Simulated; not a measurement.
# CuO (P-1): further runs

One crystal, CuO, is run at these levels: LDA, PBE, PBEsol; tasks: relaxation of cell and atoms.

Program: an electronic-structure code. These are calculated values, not measurements. Logs are shortened: lines on timing, memory, paths and dates and some standing lists are left out, and cuts for length are marked.

### Step 1. The structure

The typed cell holds 4 atoms: a = 2.880 Å, b = 2.880 Å, c = 5.176 Å, α = 89.81°, β = 89.81°, γ = 89.22°.

The cell comes from a database or a generator and needn't be the stable form of this composition.

### Step 2. Relaxation of cell and atoms, LDA

input.yaml

```yaml
crystal:
  lattice:
    - [2.8795009639, 0.0, 0.0]
    - [0.039072758, 2.8792794796, 0.0]
    - [0.0174953863, 0.0172449008, 5.1763391994]
  atoms:
    - { symbol: Cu, position: [0.0, 0.5, 0.0] }
    - { symbol: Cu, position: [0.5, 0.0, 0.5] }
    - { symbol: O, position: [0.99842397, 0.00167178, 0.7498871] }
    - { symbol: O, position: [0.00157603, 0.99832822, 0.2501129] }
hamiltonian:
  xc: lda
  pseudopotentials: { kind: paw }
kpoints:
  mp_grid: { grid: [9, 9, 5] }
scf:
  occupations: { method: fermi_dirac, width: 0.05 }
output:
  forces: true
  stress: true
  eigenvalues: true
relax:
  f_tol: 0.01
  max_steps: 40
  cell: { stress_tol: 0.05 }
```

Potentials or basis: built-in PAW.

The run is started by

```sh
> dft run input.yaml --threads 2 --pin off --max-ram 5632MiB --backend cpu --events-out ev --progress --plain --runs-dir out
```

Output:

```text
Warning: RAYON_NUM_THREADS=2 ignored (pool sized by the plan → 2); use --threads N
Engine: dft, aarch64-unknown-linux-gnu
Pseudopotentials: kind: paw
Pseudopotential: Cu, paw, valence charge 19, recommended cutoff 420 eV (normal), Cu.paw
Pseudopotential: O, paw, valence charge 6, recommended cutoff 420 eV (normal), O.paw
Functional definition: SPW92
  exchange = slater_x
  correlation = pw_c
Crystal: 4 atoms, lattice volume = 42.916 Å³
Basis set: ecut = 420 eV, 827 PW (Γ)
Bands: 30, of which v1, the nominal top of the filled ones, is band 25 counted from 1 (24 counted from 0)
Symmetry: 2 space group operations
Space group: P-1 (ITA 2), of the structure as read, at distance tolerance 3.5e-5 Å
k-points: 203 of 405
Non-local potential: Cu, projectors of the file, l = 0: 3, l = 1: 2, l = 2: 3, l = 3: 1
Non-local potential: O, projectors of the file, l = 0: 2, l = 1: 2, l = 2: 1
PAW form: soft (Blöchl's): semilocal exchange-correlation on the pseudo side does not see the compensation charge
PAW frozen core: Cu, regenerated for the run's functional, and the local potential with it (the file was generated under x = pbe(κ = 0.804, μ = 0.2195149727645171), c = pbe(β = 0.06672455060314922))
PAW frozen core: O, regenerated for the run's functional, and the local potential with it (the file was generated under x = pbe(κ = 0.804, μ = 0.2195149727645171), c = pbe(β = 0.06672455060314922))
PAW one-centre angular grid: Cu, 590 points (default); XC on 64 Gauss nodes
PAW one-centre angular grid: O, 110 points (default); XC on 64 Gauss nodes
Initial density: superposition of atomic densities (neutral atoms: chi_scale 0, normalization atom), corrected by the library's trained network
Initial wavefunctions: pseudopotential atomic-orbital guess
Functional: x = slater, c = lda
SCF iter   1: F=—  HF=-14219.334718 eV  |F-HF|=—  |Δ(HF+E_count)|=         —  Δρ=2.30e-2  dr2=1.55e-1  ethr=1.77e-3  ⟨swp⟩=5.6  Hψ=21745  notcnv=0
preconditioner: auto → LDOS  [metal: Δε(μ)=0.058 eV  Ē_g=11.159 eV  σ=0.050 eV  W_gap=0.28  n_scr=16 (ndim 8)  ℏωp=33.1 eV  f_vac=0.037  D(μ)=2.20/eV (n_scr^D=16)  β→1.0]
SCF iter   2: F=—  HF=-14219.391083 eV  |F-HF|=—  |Δ(HF+E_count)|=   5.64e-2  Δρ=3.64e-2  dr2=2.96e-1  ethr=3.10e-4  ⟨swp⟩=2.6  Hψ=14003  notcnv=0  recentre
SCF iter   3: F=—  HF=-14219.288118 eV  |F-HF|=—  |Δ(HF+E_count)|=   1.03e-1  Δρ=5.04e-3  dr2=9.65e-3  ethr=3.10e-4  ⟨swp⟩=2.3  Hψ=11853  notcnv=0
SCF iter   4: F=—  HF=-14219.285798 eV  |F-HF|=—  |Δ(HF+E_count)|=   2.32e-3  Δρ=2.34e-3  dr2=1.57e-3  ethr=1.93e-5  ⟨swp⟩=2.5  Hψ=11081  notcnv=0
SCF iter   5: F=—  HF=-14219.285522 eV  |F-HF|=—  |Δ(HF+E_count)|=   2.77e-4  Δρ=6.27e-4  dr2=1.02e-4  ethr=3.14e-6  ⟨swp⟩=2.2  Hψ=8299  notcnv=0
SCF iter   6: F=—  HF=-14219.285504 eV  |F-HF|=—  |Δ(HF+E_count)|=   1.79e-5  Δρ=1.48e-4  dr2=5.71e-6  ethr=2.04e-7  ⟨swp⟩=2.0  Hψ=7766  notcnv=0
SCF iter   7: F=—  HF=-14219.285504 eV  |F-HF|=—  |Δ(HF+E_count)|=   9.50e-9  Δρ=3.56e-5  dr2=3.12e-7  ethr=1.14e-8  ⟨swp⟩=2.1  Hψ=8172  notcnv=0
SCF iter   8: F=-14219.285504 eV  HF=-14219.285504 eV  |F-HF|=5.29e-9  |Δ(HF+E_count)|=   2.14e-8  Δρ=5.39e-6  dr2=7.03e-9  ethr=2.00e-10  ⟨swp⟩=4.3  Hψ=21314  notcnv=0
SCF 1 converged in 8 iterations: F = -14219.285504 eV  dr2 = 7.03e-9
relax step   1: F+E_penalty+E_count = -14219.28550360 eV  Δ(F+E_penalty+E_count) = +0.000e0 eV  max|allowed force component| = 9.069e-3 eV/Å  Δτ_max = 0.0000 Å  P = -8.511 GPa  Ω = 42.916 Å³  (8 SCF iters, dr2 threshold 1.00e-7 eV, accepted)
Crystal: 4 atoms, lattice volume = 42.012 Å³
Basis set: ecut = 420 eV, 817 PW (Γ)
Initial density: handed on by an earlier stage of this run
Initial wavefunctions: those handed on with the density
iter 1 solved again at ethr=2.02e-5 eV; its pass at ethr=3.10e-3 eV (dr2=1.01e-2 eV) is discarded
SCF iter   1: F=—  HF=-14219.336284 eV  |F-HF|=—  |Δ(HF+E_count)|=         —  Δρ=5.94e-3  dr2=1.02e-2  ethr=2.02e-5  ⟨swp⟩=1.0  Hψ=27403  notcnv=0
preconditioner: auto → LDOS  [metal: Δε(μ)=0.061 eV  Ē_g=11.396 eV  σ=0.050 eV  W_gap=0.30  n_scr=16 (ndim 8)  ℏωp=33.4 eV  f_vac=0.028  D(μ)=2.26/eV (n_scr^D=18)  β→1.0]
[... 56 lines left out ...]
SCF iter   1: F=—  HF=-14219.346726 eV  |F-HF|=—  |Δ(HF+E_count)|=         —  Δρ=4.48e-4  dr2=5.21e-5  ethr=1.08e-7  ⟨swp⟩=2.0  Hψ=26464  notcnv=0
preconditioner: auto → LDOS  [metal: Δε(μ)=0.085 eV  Ē_g=11.595 eV  σ=0.050 eV  W_gap=0.40  n_scr=16 (ndim 8)  ℏωp=33.8 eV  f_vac=0.026  D(μ)=2.19/eV (n_scr^D=16)  β→1.0]
SCF iter   2: F=—  HF=-14219.346719 eV  |F-HF|=—  |Δ(HF+E_count)|=   6.99e-6  Δρ=1.59e-4  dr2=8.13e-6  ethr=1.04e-7  ⟨swp⟩=1.3  Hψ=7009  notcnv=0
SCF iter   3: F=—  HF=-14219.346717 eV  |F-HF|=—  |Δ(HF+E_count)|=   1.89e-6  Δρ=1.01e-4  dr2=2.50e-6  ethr=1.63e-8  ⟨swp⟩=2.5  Hψ=9376  notcnv=0
SCF iter   4: F=—  HF=-14219.346717 eV  |F-HF|=—  |Δ(HF+E_count)|=   1.05e-7  Δρ=6.90e-5  dr2=1.01e-6  ethr=5.00e-9  ⟨swp⟩=2.0  Hψ=10670  notcnv=0
SCF iter   5: F=-14219.346717 eV  HF=-14219.346717 eV  |F-HF|=3.12e-8  |Δ(HF+E_count)|=   4.27e-7  Δρ=1.09e-5  dr2=3.85e-8  ethr=7.83e-10  ⟨swp⟩=2.9  Hψ=22150  notcnv=0
SCF 7 converged in 5 iterations: F = -14219.346717 eV  dr2 = 3.85e-8
relax step   7: F+E_penalty+E_count = -14219.34671674 eV  Δ(F+E_penalty+E_count) = -4.276e-4 eV  max|allowed force component| = 1.970e-4 eV/Å  Δτ_max = 0.0008 Å  P = -0.007 GPa  Ω = 41.072 Å³  energy of the carried Pulay correction = +3.506e-4 eV  (5 SCF iters, dr2 threshold 3.91e-7 eV, accepted)
iter 1 solved again at ethr=8.52e-8 eV; its pass at ethr=3.10e-3 eV (dr2=4.26e-5 eV) is discarded
SCF iter   1: F=—  HF=-14219.346398 eV  |F-HF|=—  |Δ(HF+E_count)|=         —  Δρ=2.12e-5  dr2=3.75e-8  ethr=8.52e-8  ⟨swp⟩=3.0  Hψ=37468  notcnv=0
preconditioner: auto → LDOS  [metal: Δε(μ)=0.085 eV  Ē_g=11.596 eV  σ=0.050 eV  W_gap=0.40  n_scr=16 (ndim 8)  ℏωp=33.8 eV  f_vac=0.026  D(μ)=2.19/eV (n_scr^D=16)  β→1.0]
SCF iter   2: F=—  HF=-14219.346396 eV  |F-HF|=—  |Δ(HF+E_count)|=   2.13e-6  Δρ=1.30e-5  dr2=4.35e-8  ethr=7.51e-11  ⟨swp⟩=2.0  Hψ=11206  notcnv=0
SCF iter   3: F=—  HF=-14219.346396 eV  |F-HF|=—  |Δ(HF+E_count)|=   7.16e-9  Δρ=4.65e-6  dr2=6.77e-9  ethr=7.51e-11  ⟨swp⟩=2.1  Hψ=8236  notcnv=0
SCF iter   4: F=—  HF=-14219.346396 eV  |F-HF|=—  |Δ(HF+E_count)|=   2.01e-9  Δρ=7.93e-6  dr2=1.43e-8  ethr=1.35e-11  ⟨swp⟩=2.0  Hψ=11190  notcnv=0  recentre
SCF iter   5: F=—  HF=-14219.346396 eV  |F-HF|=—  |Δ(HF+E_count)|=   4.06e-9  Δρ=9.47e-7  dr2=2.28e-10  ethr=1.35e-11  ⟨swp⟩=2.0  Hψ=10396  notcnv=0
SCF iter   6: F=-14219.346396 eV  HF=-14219.346396 eV  |F-HF|=4.37e-11  |Δ(HF+E_count)|=  2.73e-11  Δρ=3.52e-7  dr2=3.09e-11  ethr=1.00e-12  ⟨swp⟩=3.0  Hψ=22966  notcnv=0
SCF 8 converged in 6 iterations: F = -14219.346396 eV  dr2 = 3.09e-11
relax step   8: F+E_penalty+E_count = -14219.34639552 eV  Δ(F+E_penalty+E_count) = +3.212e-4 eV  max|allowed force component| = 1.764e-4 eV/Å  Δτ_max = 0.0000 Å  P = -0.013 GPa  Ω = 41.072 Å³  stress off target by 3.07e-2 GPa  SCF on the basis re-selected at this cell (its energy is not comparable with the rows above)  (6 SCF iters)
basis re-selected at this cell: Δ(F+E_penalty+E_count) = +3.212e-4 eV, ΔP = -0.006 GPa vs the last step (what re-selecting the basis moved, of the pressure what is left beyond the Pulay correction that the steps carried, after the strain that the cell walked since its last selection, with what the two solves' SCF thresholds leave and, on support functions, any second-order correction that the steps lacked; it is no measure of the basis error at this ecutwfc). This SCF's stress stands 3.07e-2 GPa from its target on what of the cell is left free (relax.cell.stress_tol is 5.00e-2 GPa) and its largest allowed force component is 1.76e-4 eV/Å (relax.f_tol is 1.00e-2 eV/Å): within both
SCF converged after 6 iterations
Free energy (F): -14219.346396 eV
Harris-Foulkes:  -14219.346396 eV  (|F-HF|=4.37e-11)
Internal energy: -14219.327834 eV  (E = F + TS)
E sigma→0 (E₀):  -14219.337115 eV
Entropy (-TS):   -0.018561 eV (-4.640 meV/atom)
Fermi energy:    11.860854 eV
--- Per-component energies (eV) ---
  E_band       = -884.748452
  E_kinetic    = 943.813089
  E_local      = -9879.646633  (includes V_loc(G=0)·N_el)
  E_nonlocal   = 886.483690
  E_hartree    = 4272.218050
  E_xc         = -321.542452
  E_vxc        = -415.407749  (∫ρ·V_xc dr)
  E_paw        = -3473.874840  (= ΣΔE_a)
  E_vpaw       = -964.432615  (= ΣTr[D̂ρ^β])
  E_aug_tail   = 0.005408  (compensation charges beyond the density's cutoff)
  E_ewald      = -6647.877309
  E_core_change = 1.093163  (= ΣΔE_core)
  E_smearing   = -0.018561  (= −TS)
  E_closure    = -0.000000  (closes the sum)
  Σ components = -14219.346396   (vs F -14219.346396, Δ=0.00e0)
--- Forces (eV/Å), atoms counted from 1 ---
  atom   1  Cu     0.00000000     0.00000000     0.00000000
  atom   2  Cu     0.00000000     0.00000000     0.00000000
  atom   3  O      0.00000994     0.00010184    -0.00017643
  atom   4  O     -0.00000994    -0.00010184     0.00017643
  max |Σ_I F_I| component: 0.00e0 eV/Å
--- Stress (GPa, compression-positive) ---
       -0.011106      -0.015189      -0.005461
       -0.015189      -0.006903      -0.006409
       -0.005461      -0.006409      -0.019822
  P = ⅓ Tr σ = -0.0126 GPa (-0.126 kbar)
--- Band table (eV; the first three rows and the last of 203) ---
  k-point 0: bands = ["-100.2670", "-100.2664", "-58.2078", "-58.2077", "-58.1637", "-58.1551", "-57.8739", "-57.8738", "-8.3897", "-6.8107", "2.8858", "5.8386", "5.8429", "7.6567", "8.0455", "8.0461", "8.1585", "8.5393", "9.0221", "9.2288", "9.2305", "9.2632", "9.3657", "9.7683", "12.5945", "12.5997", "13.4808", "17.9559", "19.3957", "25.2974"]
  k-point 1: bands = ["-100.2670", "-100.2665", "-58.2078", "-58.2077", "-58.1628", "-58.1559", "-57.8739", "-57.8738", "-8.2667", "-6.9999", "3.3212", "5.8548", "5.8584", "7.4786", "7.8420", "7.8423", "7.9084", "8.1562", "9.2075", "9.2729", "9.3558", "9.5651", "9.5672", "9.6659", "12.4036", "12.4082", "13.9854", "17.1233", "20.5883", "25.4090"]
  k-point 2: bands = ["-100.2668", "-100.2666", "-58.2078", "-58.2076", "-58.1607", "-58.1581", "-57.8739", "-57.8738", "-7.9234", "-7.4457", "4.4769", "5.8843", "5.8857", "6.0259", "7.6079", "7.6081", "7.9759", "8.1116", "9.2984", "9.3085", "9.3301", "9.4567", "10.0878", "10.0893", "12.0228", "12.0252", "14.9910", "16.0449", "22.5946", "24.7096"]
  k-point 202: bands = ["-100.2659", "-100.2655", "-58.2250", "-58.2089", "-58.1583", "-58.1568", "-57.8877", "-57.8743", "-7.5221", "-6.6994", "4.2303", "4.3725", "5.6066", "5.8761", "7.1413", "7.3468", "8.4463", "8.9385", "9.0281", "9.2149", "9.4012", "9.6483", "9.8578", "10.1702", "11.7723", "12.3562", "15.7106", "17.4890", "19.7572", "22.6165"]
--- Relaxed structure (6 steps of the walk, 6 accepted, 2 SCFs on fresh bases) ---
  F+E_penalty+E_count = -14219.34639552 eV   max|allowed force component| = 1.764e-4 eV/Å   (the final SCF, on the basis selected at the relaxed cell)
  cell:  # Å, volume = 41.0720 Å³
    - [2.85435090410242, -0.016590865280068368, -0.00407473707809154]
    - [0.022141900618436565, 2.8542552539769153, -0.0040596782206736405]
    - [0.009918261174613419, 0.009796521903488575, 5.041080543013637]
  atoms:
    - { symbol: Cu, position: [7.61482619581616e-19, 0.49999999999999994, -5.421010862427522e-20] }
    - { symbol: Cu, position: [0.5000000000000001, 2.168404344971009e-19, 0.5000000000000001] }
    - { symbol: O, position: [0.9997928229299493, 0.0002036585894555393, 0.750000471157166] }
    - { symbol: O, position: [0.00020717707005090454, 0.9997963414105445, 0.24999952884283408] }
```

Wall time 55 s (2 threads of Arm Neoverse V1, shared host); peak memory 0.48 GiB.

What came out:

```yaml
Free_energy: -14219.3464 eV
Relaxed_volume: 10.27 Å³/atom
Relaxed_cell: a = 2.854 Å, b = 2.854 Å, c = 5.041 Å, α = 89.97°, β = 89.97°, γ = 89.89°
Space_group_after_relaxing_to_0.05_Å: P4_2/mmc (No. 131)
Energy_gained_by_relaxing: 15.2 meV/atom
Ionic_steps: 8
Pressure_after_relaxing: 0.0 GPa
Band_gap_on_the_k_mesh: none (metal or under the smearing width)
```

Step by step:
```tsv
step	energy change (eV)	largest force (eV/Å)	volume (Å³)
1	0.0000	0.0148	42.92
2	-0.0489	0.0106	42.01
3	-0.0692	0.0037	41.05
4	-0.0690	0.0020	41.11
5	-0.0689	0.0003	41.13
6	-0.0608	0.0003	41.13
7	-0.0612	0.0002	41.07
8	-0.0609	0.0002	41.07
```

Final structure:
```yaml
crystal:
  lattice:
    - [2.85435, -0.01659, -0.00407]
    - [0.02214, 2.85426, -0.00406]
    - [0.00992, 0.00980, 5.04108]
  atoms:
    - { symbol: Cu, position: [0.00000, 0.50000, 0.00000] }
    - { symbol: Cu, position: [0.50000, 0.00000, 0.50000] }
    - { symbol: O, position: [0.99979, 0.00020, 0.75000] }
    - { symbol: O, position: [0.00021, 0.99980, 0.25000] }
```

Levels at points of the mesh, in eV from the Fermi level:
```
           k point  band 22  band 23  band 24  band 25  band 26  band 27  band 28  band 29
(0.00, 0.00, 0.00)    -2.60    -2.50    -2.09     0.73     0.74     1.62     6.10     7.53
```

Caveat: the plane-wave basis is chosen anew once the cell has moved, so the energies of steps on either side of that aren't comparable; the pressure holds a Pulay correction of +0.9 GPa for the finite cutoff; the run has no spin polarisation; semilocal functionals often make such compounds metallic where correlation or magnetic order opens a gap, which also shifts bond lengths; the PAW data sets come from PBE, with cores solved anew for the run's functional, which leaves a small shift of forces and pressure.

### Step 3. Relaxation of cell and atoms, PBE

input.yaml, as its differences from that of step 2:

```diff
@@ -11,3 +11,3 @@
 hamiltonian:
-  xc: lda
+  xc: pbe
   pseudopotentials: { kind: paw }
@@ -21,2 +21,6 @@
   eigenvalues: true
+  write_density: true
+  write_potential: true
+  elf: true
+  volumetric_format: npy
 relax:
```

Potentials or basis: built-in PAW.

The run is started by

```sh
> dft run input.yaml --threads 2 --pin off --max-ram 5632MiB --backend cpu --events-out ev --progress --plain --runs-dir out
```

It took 61 s on 2 threads of Arm Neoverse V1, shared host; peak memory 0.49 GiB.

It converged, with:

```yaml
Free_energy: -14382.5730 eV
Relaxed_volume: 11.20 Å³/atom
Relaxed_cell: a = 2.950 Å, b = 2.950 Å, c = 5.149 Å, α = 89.96°, β = 89.96°, γ = 89.85°
Space_group_after_relaxing_to_0.05_Å: P4_2/mmc (No. 131)
Energy_gained_by_relaxing: 9.6 meV/atom
Ionic_steps: 8
Pressure_after_relaxing: 0.0 GPa
Band_gap_on_the_k_mesh: none (metal or under the smearing width)
```

The path:
| step | energy change (eV) | largest force (eV/Å) | volume (Å³) |
| --- | --- | --- | --- |
| 1 | 0.0000 | 0.0116 | 42.92 |
| 2 | -0.0246 | 0.0084 | 43.84 |
| 3 | -0.0291 | 0.0045 | 44.63 |
| 4 | -0.0289 | 0.0031 | 44.68 |
| 5 | -0.0381 | 0.0032 | 44.68 |
| 6 | -0.0379 | 0.0004 | 44.79 |
| 7 | -0.0378 | 0.0001 | 44.80 |
| 8 | -0.0384 | 0.0001 | 44.80 |

Final structure:
```
Cu O
1.0
     2.94972   -0.01622   -0.00408
     0.02381    2.94964   -0.00406
     0.01050    0.01037    5.14878
Cu O
2 2
Direct
  0.00000 0.50000 0.00000
  0.50000 0.00000 0.50000
  0.99977 0.00023 0.75000
  0.00023 0.99977 0.25000
```

Levels at points of the mesh, in eV from the Fermi level:
```csv
k point,band 23,band 24,band 25,band 26,band 27,band 28
"(0.00, 0.00, 0.00)",-2.24,-1.86,0.69,0.69,1.37,6.05
```

Caveat: the plane-wave basis is chosen anew once the cell has moved, so the energies of steps on either side of that aren't comparable; the pressure holds a Pulay correction of +0.6 GPa for the finite cutoff; the run has no spin polarisation; semilocal functionals often make such compounds metallic where correlation or magnetic order opens a gap, which also shifts bond lengths.

### Step 4. Relaxation of cell and atoms, PBEsol

input.yaml, as its differences from that of step 3:

```diff
@@ -11,3 +11,3 @@
 hamiltonian:
-  xc: pbe
+  xc: pbesol
   pseudopotentials: { kind: paw }
@@ -21,6 +21,2 @@
   eigenvalues: true
-  write_density: true
-  write_potential: true
-  elf: true
-  volumetric_format: npy
 relax:
```

The run is started by

```sh
> dft run input.yaml --threads 2 --pin off --max-ram 5632MiB --backend cpu --events-out ev --progress --plain --runs-dir out
```

Wall time 57 s (2 threads of Arm Neoverse V1, shared host); peak memory 0.48 GiB.

The run converged. Its results:

```
Free energy                            : -14296.5626 eV
Relaxed volume                         : 10.67 Å³/atom
Relaxed cell                           : a = 2.895 Å, b = 2.895 Å, c = 5.090 Å, α = 89.95°, β = 89.96°, γ = 89.85°
Space group after relaxing (to 0.05 Å) : P4_2/mmc (No. 131)
Energy gained by relaxing              : 2.4 meV/atom
Ionic steps                            : 8
Pressure after relaxing                : 0.0 GPa
Band gap on the k mesh                 : none (metal or under the smearing width)
```

The path:
```tsv
step	energy change (eV)	largest force (eV/Å)	volume (Å³)
1	0.0000	0.0129	42.92
2	-0.0075	0.0092	42.82
3	-0.0106	0.0036	42.65
4	-0.0105	0.0025	42.66
5	-0.0105	0.0007	42.67
6	-0.0097	0.0007	42.67
7	-0.0097	0.0001	42.67
8	-0.0097	0.0001	42.67
```

Final structure:
```
Cu O
1.0
     2.89529   -0.01585   -0.00379
     0.02344    2.89522   -0.00376
     0.01069    0.01059    5.08955
Cu O
2 2
Direct
  0.00000 0.50000 0.00000
  0.50000 0.00000 0.50000
  0.99970 0.00030 0.75000
  0.00030 0.99970 0.25000
```

Levels at points of the mesh, in eV from the Fermi level:
```csv
k point,band 21,band 22,band 23,band 24,band 25,band 26,band 27,band 28,band 29,band 30
"(0.00, 0.00, 0.00)",-2.48,-2.46,-2.36,-1.97,0.72,0.73,1.44,5.98,7.40,13.23
```

Caveat: the plane-wave basis is chosen anew once the cell has moved, so the energies of steps on either side of that aren't comparable; the pressure holds a Pulay correction of +0.7 GPa for the finite cutoff; the run has no spin polarisation; semilocal functionals often make such compounds metallic where correlation or magnetic order opens a gap, which also shifts bond lengths; the PAW data sets come from PBE, with cores solved anew for the run's functional, which leaves a small shift of forces and pressure. With open d or f shells a metallic result of PBEsol can be an artefact of self-interaction; +U or a hybrid may open a gap.

### Step 5. Overview

```tsv
level	gap on the mesh (eV)	pressure (GPa)	relaxed volume (Å³/atom)
LDA	none	0.0	10.27
PBE	none	0.0	11.20
PBEsol	none	0.0	10.67
```

Alike in all rows: task relaxation of cell and atoms; potentials or basis built-in PAW; no spin polarisation; cell relaxed; k mesh 9 × 9 × 5; cutoff (eV) 420; smearing fermi-dirac 0.05 eV.

Caveats: the plane-wave basis is chosen anew once the cell has moved, so the energies of steps on either side of that aren't comparable; the run has no spin polarisation; semilocal functionals often make such compounds metallic where correlation or magnetic order opens a gap, which also shifts bond lengths; the PAW data sets come from PBE, with cores solved anew for the run's functional, which leaves a small shift of forces and pressure (some runs).

Total energies depend on the potentials used, so only differences within one code and one set of settings carry meaning.
